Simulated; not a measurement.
Band table of CaGe₂

```
CELL_PARAMETERS angstrom
1.98769 1.14759 5.24761
-1.98769 1.14759 5.24761
0.00000 -2.29518 5.24761
ATOMIC_POSITIONS crystal
Ca 0.00000 0.00000 0.00000
Ge 0.79852 0.79852 0.79852
Ge 0.20148 0.20148 0.20148
```

Atoms are numbered in the order listed.

Structure from Materials Project entry mp-567456 (possibly hypothetical), not relaxed further.

Method: DFT, PBEsol, all-electron LAPW, scalar-relativistic.

Settings: a Γ-centred 12×12×12 k mesh, Fermi–Dirac smearing of 0.03 eV, basis error target 1 meV/atom, no spin polarisation.

Path points, in fractions of the reciprocal vectors: Γ (0.000, 0.000, 0.000), T (0.500, 0.500, 0.500), H2 (0.801, 0.199, 0.500), H0 (0.500, -0.199, 0.199), L (0.500, 0.000, 0.000), S0 (0.349, -0.349, 0.000), S2 (0.651, 0.000, 0.349), F (0.500, 0.000, 0.500). Levels in eV from the Fermi level; bands 27 to 36, counted from the lowest band of the run. The gap is zero.

```
# k(1/Å) point b27 b28 b29 b30 b31 b32 b33 b34 b35 b36
0.000 Γ -11.71 -5.05 -2.50 -0.84 -0.84 1.03 2.82 2.82 3.23 3.23
0.075 - -11.70 -5.13 -2.38 -0.83 -0.83 0.98 2.68 2.68 3.37 3.37
0.150 - -11.67 -5.34 -2.06 -0.78 -0.78 0.86 2.45 2.45 3.61 3.61
0.225 - -11.63 -5.60 -1.62 -0.72 -0.72 0.70 2.22 2.22 3.78 3.78
0.299 - -11.57 -5.87 -1.09 -0.63 -0.63 0.53 2.01 2.01 3.68 3.68
0.374 - -11.52 -6.11 -0.54 -0.54 -0.51 0.38 1.81 1.81 3.42 3.50
0.449 - -11.47 -6.30 -0.44 -0.44 0.11 0.28 1.65 1.65 2.79 3.34
0.524 - -11.43 -6.42 -0.38 -0.38 0.19 0.77 1.54 1.54 2.13 3.24
0.599 T -11.42 -6.46 -0.35 -0.35 0.17 1.37 1.50 1.50 1.52 3.21
0.718 - -11.37 -6.42 -1.22 -0.50 0.84 0.94 1.56 1.72 1.80 3.25
0.837 - -11.24 -6.32 -2.27 -0.92 0.43 1.25 1.69 1.99 2.29 3.43
0.956 - -11.01 -6.21 -3.18 -1.51 -0.06 1.52 1.85 2.14 2.65 3.80
1.075 - -10.71 -6.22 -3.82 -2.18 -0.52 1.75 1.94 2.30 2.88 4.10
1.194 - -10.32 -6.50 -3.99 -2.82 -0.93 1.62 2.22 2.43 3.20 4.21
1.313 - -9.87 -7.03 -3.77 -3.39 -1.29 1.28 2.53 2.60 3.52 4.43
1.432 - -9.38 -7.62 -3.85 -3.34 -1.60 0.91 2.59 3.01 3.56 4.60
1.552 H2 -8.87 -8.17 -4.15 -2.84 -1.85 0.57 2.65 3.19 3.47 4.43
1.606 - -8.80 -8.25 -4.18 -2.76 -1.90 0.53 2.62 3.18 3.53 4.35
1.660 - -8.73 -8.32 -4.20 -2.67 -1.95 0.51 2.54 3.23 3.61 4.23
1.715 - -8.68 -8.38 -4.21 -2.60 -2.00 0.50 2.47 3.26 3.70 4.11
1.769 - -8.65 -8.40 -4.21 -2.58 -2.02 0.50 2.44 3.28 3.75 4.05
1.824 - -8.68 -8.38 -4.21 -2.60 -2.00 0.50 2.47 3.26 3.70 4.11
1.878 - -8.73 -8.32 -4.20 -2.67 -1.95 0.51 2.54 3.23 3.61 4.23
1.933 - -8.80 -8.25 -4.18 -2.76 -1.90 0.53 2.62 3.18 3.53 4.35
1.987 H0 -8.87 -8.17 -4.15 -2.84 -1.85 0.57 2.65 3.19 3.47 4.43
2.066 - -8.57 -8.49 -4.23 -2.53 -1.99 0.39 2.70 2.95 3.70 4.22
2.144 - -8.78 -8.31 -4.20 -2.26 -2.11 0.26 2.72 2.76 3.91 3.96
2.223 - -9.02 -8.10 -4.05 -2.20 -2.06 0.16 2.63 2.67 3.73 4.08
2.301 - -9.23 -7.96 -3.78 -2.28 -1.93 0.08 2.31 2.74 3.64 4.19
2.379 - -9.39 -7.87 -3.43 -2.33 -1.86 0.02 1.78 2.94 3.72 4.25
2.458 - -9.50 -7.82 -3.05 -2.35 -1.83 -0.04 1.21 3.24 3.89 4.25
2.536 - -9.57 -7.79 -2.76 -2.32 -1.82 -0.08 0.75 3.59 4.10 4.17
2.615 L -9.59 -7.79 -2.66 -2.28 -1.82 -0.09 0.56 3.82 4.04 4.28
2.732 - -9.79 -7.54 -2.78 -2.24 -1.67 -0.10 0.66 3.64 3.97 4.07
2.848 - -10.19 -7.01 -2.96 -2.12 -1.48 -0.03 0.89 3.33 3.66 4.07
2.965 - -10.61 -6.40 -3.03 -1.93 -1.50 0.30 1.20 3.02 3.55 4.09
3.082 - -10.99 -5.84 -2.90 -1.71 -1.68 0.82 1.55 2.77 3.67 4.07
3.199 - -11.30 -5.44 -2.52 -1.97 -1.39 1.37 1.89 2.61 3.71 3.95
3.315 - -11.53 -5.20 -2.28 -1.86 -1.12 1.65 2.25 2.57 3.25 4.13
3.432 - -11.67 -5.08 -2.44 -1.20 -0.92 1.33 2.65 2.67 3.17 3.56
3.549 Γ -11.71 -5.05 -2.50 -0.84 -0.84 1.03 2.82 2.82 3.23 3.23
3.687 - -11.65 -5.09 -2.43 -1.33 -0.96 1.45 2.55 2.62 3.27 3.59
3.825 - -11.45 -5.25 -2.23 -2.08 -1.33 1.97 2.11 2.23 3.44 4.05
3.963 - -11.13 -5.63 -2.58 -2.03 -1.83 1.56 1.85 2.36 3.69 3.83
4.101 - -10.68 -6.22 -2.72 -2.62 -1.63 1.06 1.48 2.64 3.75 4.05
4.239 - -10.15 -6.91 -3.28 -2.61 -1.53 0.64 1.31 2.91 3.97 4.23
4.377 - -9.54 -7.57 -3.82 -2.38 -1.74 0.36 1.53 3.18 4.08 4.28
4.515 - -8.93 -8.17 -4.16 -2.15 -2.15 0.29 2.04 3.46 3.75 4.12
4.653 S0 -8.65 -8.40 -4.21 -2.58 -2.02 0.50 2.44 3.28 3.75 4.05
4.704 - -8.63 -8.43 -4.22 -2.56 -2.01 0.47 2.46 3.26 3.72 4.09
4.755 - -8.60 -8.46 -4.23 -2.54 -2.00 0.44 2.53 3.16 3.70 4.15
4.806 - -8.59 -8.47 -4.23 -2.54 -1.99 0.41 2.63 3.03 3.69 4.21
4.857 - -8.58 -8.48 -4.23 -2.54 -1.99 0.40 2.70 2.96 3.69 4.22
4.908 - -8.59 -8.47 -4.23 -2.54 -1.99 0.41 2.63 3.03 3.69 4.21
4.959 - -8.60 -8.46 -4.23 -2.54 -2.00 0.44 2.53 3.16 3.70 4.15
5.010 - -8.63 -8.43 -4.22 -2.56 -2.01 0.47 2.46 3.26 3.72 4.09
5.062 S2 -8.65 -8.40 -4.21 -2.58 -2.02 0.50 2.44 3.28 3.75 4.05
5.121 - -8.83 -8.23 -4.14 -2.73 -1.99 0.67 2.36 3.25 3.88 4.05
5.181 - -8.98 -8.09 -4.00 -2.84 -1.99 0.89 2.13 3.28 4.00 4.06
5.240 - -9.11 -7.99 -3.85 -2.89 -2.00 1.13 1.80 3.28 4.06 4.11
5.300 - -9.22 -7.93 -3.73 -2.82 -2.01 1.39 1.43 3.22 4.02 4.23
5.359 - -9.30 -7.88 -3.68 -2.63 -2.02 1.03 1.65 3.11 3.97 4.33
5.419 - -9.36 -7.86 -3.68 -2.37 -2.03 0.64 1.88 3.01 3.92 4.41
5.478 - -9.39 -7.85 -3.68 -2.14 -2.04 0.34 2.06 2.94 3.89 4.47
5.538 F -9.41 -7.84 -3.69 -2.04 -2.04 0.22 2.12 2.91 3.88 4.45
```

Cost: the run behind this (3 atoms in its input) took 2.2 min of wall time on one thread (processor not recorded). The program was a development build.
